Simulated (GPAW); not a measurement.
# MnAu2 (Fmmm) in GPAW: further runs

Runs on MnAu2. Level: PBE. Tasks: single point.

Everything below comes from runs of GPAW 26.7.0. Logs are shortened: lines on timing, memory, paths and dates and some standing lists are left out, and cuts for length are marked. The log counts tension as positive stress, the text compression.

## 1. The cell of the first run

Symmetry: Fmmm, No. 69, orthorhombic system. The conventional cell has a = 4.732 Å, b = 4.780 Å, c = 8.592 Å, α = 90.00°, β = 90.00°, γ = 90.00°. Around Au (site symmetry mm2) lie 5 Au at 2.58 to 2.94 Å and 4 Mn at 2.69 to 2.72 Å. Around Mn (site symmetry mmm) lie 10 Au at 2.69 to 3.01 Å.

## 2. Single point, PBE, collinear spin, ferromagnetic start (strain = -0.01)

The input, run.py:

```python
from ase.dft.bandgap import bandgap
from ase.io import read, write
from ase.units import GPa
from gpaw import GPAW, PW

atoms = read('POSCAR')
atoms.set_initial_magnetic_moments([0.0, 0.0, 4.0])

calc = GPAW(mode=PW(600),
            xc='PBE',
            kpts={'size': (8, 8, 8), 'gamma': True},
            occupations={'name': 'fermi-dirac', 'width': 0.05},
            nbands=35,
            convergence={'density': 1e-05, 'energy': 1e-05},
            maxiter=150,
            txt='gpaw.txt')
atoms.calc = calc
energy = atoms.get_potential_energy()
forces = atoms.get_forces()
stress = atoms.get_stress()
calc.write('gs.gpw')
write('result.traj', atoms)
print(f'Energy: {energy:.6f} eV')
print('Forces (eV/A):')
print(forces.round(4))
print('Stress (GPa):', (stress / GPa).round(3))
print('Moments:', calc.get_magnetic_moments().round(3))
print('Fermi level:', round(calc.get_fermi_level(), 4), 'eV')
print(f'Gap: {bandgap(calc)[0]:.4f} eV, direct: {bandgap(calc, direct=True)[0]:.4f} eV')
```

The input, POSCAR:

```
MnAu2
1.0
   -1.6899075000      1.6899075000      4.2960000000
    1.6899075000     -1.6899075000      4.2960000000
    1.6730925000      1.6730925000     -4.2960000000
Au Mn
2 1
Direct
    0.6500000000      0.6500000000      0.0000000000
    0.3500000000      0.3500000000      0.0000000000
    0.0000000000      0.0000000000      0.0000000000
```

Potentials or basis: GPAW PAW data sets (gpaw-data 1.2.1), pw.

Run with:

```
OMP_NUM_THREADS=1 python run.py
```

gpaw.txt:

```text
__  _  _
 | _ |_)|_||  |
 |__||  | ||/\| - 26.7.0

Input parameters:
  mode=PW(ecut=600.0),
  convergence={'density': 1e-05, 'energy': 1e-05},
  kpts=MonkhorstPack(size=(8, 8, 8), gamma=True),
  maxiter=150,
  nbands=35,
  occupations=Occupations(name='fermi-dirac', width=0.05),
  xc=XC(name='PBE')

Diagonalizing LCAO Hamiltonian
Converting LCAO to pw mode

       Au

       Au

       Mn

Atoms  # Å, Bohr magnetons
|   | symbol |         x |         y |        z |    initial magnetic moments |
|---|--------|-----------|-----------|----------|-----------------------------|
| 0 |     Au |  0.000000 | -0.000000 | 5.584800 | ( 0.0000,  0.0000,  0.0000) |
| 1 |     Au | -0.000000 |  0.000000 | 3.007200 | ( 0.0000,  0.0000,  0.0000) |
| 2 |     Mn |  0.000000 |  0.000000 | 0.000000 | ( 0.0000,  0.0000,  4.0000) |

Unit cell  # Å
| periodic |         x |         y |         z |  lengths |     angles |
|----------|-----------|-----------|-----------|----------|------------|
|      yes | -1.689907 |  1.689907 |  4.296000 | 4.916014 | 139.947692 |
|      yes |  1.689907 | -1.689907 |  4.296000 | 4.916014 | 139.947692 |
|      yes |  1.673093 |  1.673093 | -4.296000 | 4.904497 |  58.174891 |

Number of symmetries: 8
Symmetry operations  # r_c * U_cc + t_c -> r_c
|   | kind |            matrix            |
|---|------|------------------------------|
| 0 |  E   |  1, 0, 0,  0, 1, 0,  0, 0, 1 |
| 1 |  σ   |  1, 0, 0,  0, 1, 0, -1,-1,-1 |
| 2 |  σ   |  0, 1, 0,  1, 0, 0,  0, 0, 1 |
| 3 |  C2  |  0, 1, 0,  1, 0, 0, -1,-1,-1 |
| 4 |  σ   |  0,-1, 0, -1, 0, 0,  1, 1, 1 |
| 5 |  C2  |  0,-1, 0, -1, 0, 0,  0, 0,-1 |
| 6 |  C2  | -1, 0, 0,  0,-1, 0,  1, 1, 1 |
| 7 |  i   | -1, 0, 0,  0,-1, 0,  0, 0,-1 |

BZ-sampling:
  Number of BZ points: 512
  Number of IBZ points: 95

  Monkhorst-Pack size: [8, 8, 8]
  Monkhorst-Pack shift: [0.0625, 0.0625, 0.0625]

K-points  # in reciprocal-cell coordinates
|     |                                coordinates |     weight |
|-----|--------------------------------------------|------------|
|   0 | (  0.00000000,   0.00000000,   0.00000000) | 0.00195312 |
|   1 | (  0.00000000,   0.00000000,   0.12500000) | 0.00390625 |
|   2 | (  0.00000000,   0.00000000,   0.25000000) | 0.00390625 |
|   3 | (  0.00000000,   0.00000000,   0.37500000) | 0.00390625 |
|   4 | (  0.00000000,   0.00000000,   0.50000000) | 0.00195312 |
|   5 | (  0.12500000,  -0.12500000,   0.00000000) | 0.00390625 |
|   6 | (  0.12500000,  -0.12500000,   0.12500000) | 0.00781250 |
|   7 | (  0.12500000,  -0.12500000,   0.25000000) | 0.00781250 |
|   8 | (  0.12500000,  -0.12500000,   0.37500000) | 0.00781250 |
|   9 | (  0.12500000,  -0.12500000,   0.50000000) | 0.00390625 |
| ... |                                            |            |
|  94 | (  0.50000000,   0.50000000,   0.50000000) | 0.00195312 |

Plane wave coefficients: 1638
Cutoff: 600.0 eV

Spin-components: 2 (collinear spins)
Bands:           35
Projectors:      18
Spin-degeneracy: 1
Datatype:        complex128

Parallelization:
  kpt:    1
  domain: 1
  band:   1

Density:
  Valence electrons: 37.0
  Components: 2
  Grid points: [28 28 28]
  Charge: 0.0  # |e|

Potential:
  Grid points: [28 28 28]

species:
  Au:
    name:    Gold
    Z:       79.0
    valence: 11
    core:    68
    charge:  0.0  # [|e|]
    compensation charges:
      type: gauss
      rc: 0.42  # [Å]
      lmax: 2
    cutoffs:
      filter: 2.33  # [Å]
      core: 2.81  # [Å]
    projectors
    | kind |    occ | energy [eV] | rcut [Å] |
    |------|--------|-------------|----------|
    |   6s |  1.000 |      -5.728 |    1.323 |
    |   6p |  0.000 |      -0.775 |    1.323 |
    |   5d | 10.000 |      -6.891 |    1.323 |
    |    s |        |      21.484 |    1.323 |
    |    p |        |      26.436 |    1.323 |
    |    d |        |      20.321 |    1.323 |

    Using partial waves for Au as LCAO basis

  Mn:
    name:    Manganese
    Z:       25.0
    valence: 15
    core:    10
    charge:  0.0  # [|e|]
    compensation charges:
      type: gauss
      rc: 0.38  # [Å]
      lmax: 2
    cutoffs:
      filter: 2.14  # [Å]
      core: 0.86  # [Å]
    projectors
    | kind |    occ | energy [eV] | rcut [Å] |
    |------|--------|-------------|----------|
    |   3s |  2.000 |     -85.859 |    1.275 |
    |   4s |  2.000 |      -5.106 |    1.275 |
    |   3p |  6.000 |     -54.597 |    1.281 |
    |   4p |  0.000 |      -1.371 |    1.281 |
    |   3d |  5.000 |      -6.771 |    1.138 |
    |    d |        |      20.441 |    1.138 |

    Using partial waves for Mn as LCAO basis

Reference energy: -1064710.630291  # eV

eigensolver:
  PPCG
  Converge bands: occupied
  niter=2

density mixing:
  MSR1-Mixer
  Pratt-step length: 0.05
  Maximum mixing coefficient: 0.75
  Old densities: 10
  SVD Regularization: 0.005
  Good broyden scale: 1.0
  Trust region scale: 1.0
  Backstep threshold: 4.0
  History deletion threshold: 6.0
  Fourier metric: weight=20.0, sigma=0.015

occupation numbers:
  Fermi-Dirac:
    width: 0.0500  # eV

poisson solver:
  ecut: 4800.0  # eV

xc functional:
  name: PBE with 2 nearest neighbor stencil

convergence criteria:
- Maximum integral of absolute [dens]ity change: 1e-05 electrons / valence electron
- Maximum [total energy] change in last 3 cyles: 1e-05 eV / valence electron
- Maximum integral of absolute [eigenst]ate change: 4e-08 eV^2 / valence electron
maximum number of iterations: 150

SCF iterations
|iter     | |      energy | eigst |  dens |  magmom |
|---------|-|-------------|-------|-------|---------|
|iter:   1| |  -18.872007 | +0.13 |       |  +4.0029|
|iter:   2| |  -17.243824 | -2.03 | -0.82 |  +3.9702|
|iter:   3| |  -16.320977 | -2.33 | -1.02 |  +3.9617|
|iter:   4| |  -16.045353 | -2.27 | -1.28 |  +3.9575|
|iter:   5| |  -16.034630 | -3.54 | -1.71 |  +3.9546|
|iter:   6| |  -16.038464 | -3.22 | -1.88 |  +3.9730|
|iter:   7| |  -16.038081 | -4.04 | -2.22 |  +3.9907|
|iter:   8| |  -16.037730 | -5.49 | -2.81 |  +3.9884|
|iter:   9| |  -16.037751c| -5.99 | -3.23 |  +3.9849|
|iter:  10| |  -16.037757c| -6.43 | -3.65 |  +3.9829|
|iter:  11| |  -16.037757c| -7.73c| -4.29 |  +3.9823|
|iter:  12| |  -16.037757c| -7.74c| -4.66 |  +3.9820|
|iter:  13| |  -16.037758c| -8.76c| -5.18c|  +3.9820|

Converged in 13 steps
Energy contributions relative to reference atoms: (reference = -1064710.630291)

Energy contributions:
  Kinetic:          -4.963325
  Coulomb:           3.924470
  Zero:              0.522543
  External:          0.000000
  Xc:              -15.516996
  Entropy:          -0.008899
  Spinorbit:         0.000000
  ----------------------------
  Free energy:     -16.042207
  Extrapolated:    -16.037758

dipole moment: (-15.299279, -15.299279, 20.159281)  # |e|*Ang

Total magnetic moment: (0.000000, 0.000000, 3.981982)

Local magnetic moments
|        x |        y |        z |
|----------|----------|----------|
| 0.000000 | 0.000000 | 0.059091 |  # Au   0
| 0.000000 | 0.000000 | 0.059091 |  # Au   1
| 0.000000 | 0.000000 | 3.708810 |  # Mn   2

Fermi level: 9.582
Eigenvalues  # (at kpt = [0.000, 0.000, 0.000])
| band index |      eig [eV] | occ [0-1] |      eig [eV] | occ [0-1] |
|------------|---------------|-----------|---------------|-----------|
|          0 |       -71.604 |     1.000 |       -67.454 |     1.000 |
|        ... |               |           |               |           |
|         10 |         5.018 |     1.000 |         5.067 |     1.000 |
|         11 |         5.023 |     1.000 |         5.073 |     1.000 |
|         12 |         5.296 |     1.000 |         5.359 |     1.000 |
|         13 |         5.368 |     1.000 |         5.427 |     1.000 |
|         14 |         6.371 |     1.000 |         6.417 |     1.000 |
|         15 |         6.435 |     1.000 |         8.574 |     1.000 |
|         16 |         7.127 |     1.000 |        10.392 |     0.000 |
|         17 |         7.128 |     1.000 |        10.434 |     0.000 |
|         18 |         7.638 |     1.000 |        10.721 |     0.000 |
|         19 |         8.169 |     1.000 |        11.288 |     0.000 |
|         20 |        11.825 |     0.000 |        12.979 |     0.000 |
|         21 |        12.840 |     0.000 |        13.608 |     0.000 |
|         22 |        18.723 |     0.000 |        19.361 |     0.000 |
|         23 |        18.774 |     0.000 |        19.404 |     0.000 |
|         24 |        19.317 |     0.000 |        19.802 |     0.000 |
|         25 |        19.343 |     0.000 |        19.846 |     0.000 |
|        ... |               |           |               |           |
|         34 |        33.480 |     0.000 |        34.209 |     0.000 |

No gap
No difference between direct/indirect transitions

Forces  # eV/Ang
|        x |       y |        z |
|----------|---------|----------|
| -0.00000 | 0.00000 |  2.29857 |  # Au   0
| -0.00000 | 0.00000 | -2.29857 |  # Au   1
|  0.00000 | 0.00000 |  0.00000 |  # Mn   2

Stress tensor  # eV/Ang^3
|         x |         y |         z |
|-----------|-----------|-----------|
| -0.043582 | -0.006651 |  0.000000 |
| -0.006651 | -0.043582 |  0.000000 |
|  0.000000 |  0.000000 | -0.114946 |

# Writing to gs.gpw (mode='')
```

Wall time 7.4 min (1 thread of Arm Neoverse V1, shared host); peak memory 0.4 GiB.

What came out:

* Free energy: -16.0422 eV
* Pressure: 10.8 GPa
* Largest force: 2.299 eV/Å
* Band gap on the k mesh: none (metal or under the smearing width)
* Net moment: 3.98 μB per cell
* Site moments: Au +0.06; Mn +3.71 μB

Forces in eV/Å, atoms in the order of the input:
```
Au   0.000  0.000  2.299
Au   0.000  0.000 -2.299
Mn   0.000  0.000  0.000
```

Caveat: with these Cu and Au data sets, volumes or pressures lay over 1.5 % or 2 GPa off other programs in two to four cells of ten; the density grid can change from cell to cell, which puts small steps into energies and stress; forces of over 1 eV/Å show positions far from the minimum, so gaps and moduli don't describe the material at rest. Spin-orbit coupling is left out, which matters for the levels of Au.

## 3. Single point, PBE, collinear spin, ferromagnetic start (strain = -0.02)

run.py, as its differences from that of step 2:

```diff
@@ -1,3 +1,4 @@
+from ase import Atoms
 from ase.dft.bandgap import bandgap
-from ase.io import read, write
+from ase.io import write
 from ase.units import GPa
@@ -5,3 +6,10 @@
 
-atoms = read('POSCAR')
+atoms = Atoms(['Au', 'Au', 'Mn'],
+              cell=[[-1.698315, 1.698315, 4.296],
+                    [1.698315, -1.698315, 4.296],
+                    [1.664685, 1.664685, -4.296]],
+              scaled_positions=[[0.65, 0.65, 0.0],
+                                [0.35, 0.35, 0.0],
+                                [0.0, 0.0, 0.0]],
+              pbc=True)
 atoms.set_initial_magnetic_moments([0.0, 0.0, 4.0])
```

Potentials or basis: GPAW PAW data sets (gpaw-data 1.2.1), pw.

Run with:

```
OMP_NUM_THREADS=1 python run.py
```

Wall time 8 min (1 thread of Arm Neoverse V1, shared host); peak memory 0.39 GiB.

The run converged. Its results:

- Free energy: -16.0372 eV
- Pressure: 10.9 GPa
- Largest force: 2.300 eV/Å
- Band gap on the k mesh: none (metal or under the smearing width)
- Net moment: 3.98 μB per cell
- Site moments: Au +0.06; Mn +3.71 μB

Forces in eV/Å, atoms in the order of the input:
```
Au   0.000  0.000  2.300
Au   0.000  0.000 -2.300
Mn   0.000  0.000  0.000
```

Stress tensor (GPa, compression positive):
```
 7.06  2.12  0.00
 2.12  7.06  0.00
 0.00  0.00 18.50
```

Levels at points of the mesh, in eV from the Fermi level:
Spin up:
```tsv
k point	band 18	band 19	band 20	band 21	band 22	band 23
(0.00, 0.00, 0.00)	-2.45	-1.94	-1.41	2.24	3.26	9.12
(0.00, 0.00, 0.50)	-1.96	-1.38	-1.29	2.22	2.56	3.47
(0.50, 0.00, 0.50)	-1.58	-1.53	-1.19	-1.12	-0.18	4.49
(0.50, 0.50, 0.00)	-1.97	-1.51	-1.48	2.08	2.92	3.72
(0.50, 0.50, 0.50)	-1.74	-1.66	-1.52	-1.08	4.92	4.99
```
Spin down:
| k point | band 13 | band 14 | band 15 | band 16 | band 17 | band 18 | band 19 | band 20 |
| --- | --- | --- | --- | --- | --- | --- | --- | --- |
| (0.00, 0.00, 0.00) | -4.26 | -4.12 | -3.17 | -1.01 | 0.79 | 0.87 | 1.14 | 1.70 |
| (0.00, 0.00, 0.50) | -3.10 | -2.72 | -2.32 | -1.11 | -0.87 | 1.07 | 1.26 | 2.11 |
| (0.50, 0.00, 0.50) | -3.67 | -2.85 | -2.72 | -2.24 | 0.01 | 0.71 | 1.33 | 1.46 |
| (0.50, 0.50, 0.00) | -3.16 | -2.78 | -2.27 | -1.33 | -0.85 | 1.02 | 1.16 | 2.10 |
| (0.50, 0.50, 0.50) | -3.77 | -3.00 | -2.99 | -2.22 | 0.97 | 1.43 | 1.44 | 1.63 |

Caveat: with these Cu and Au data sets, volumes or pressures lay over 1.5 % or 2 GPa off other programs in two to four cells of ten; the density grid can change from cell to cell, which puts small steps into energies and stress; forces of over 1 eV/Å show positions far from the minimum, so gaps and moduli don't describe the material at rest. Spin-orbit coupling is left out, which matters for the levels of Au.
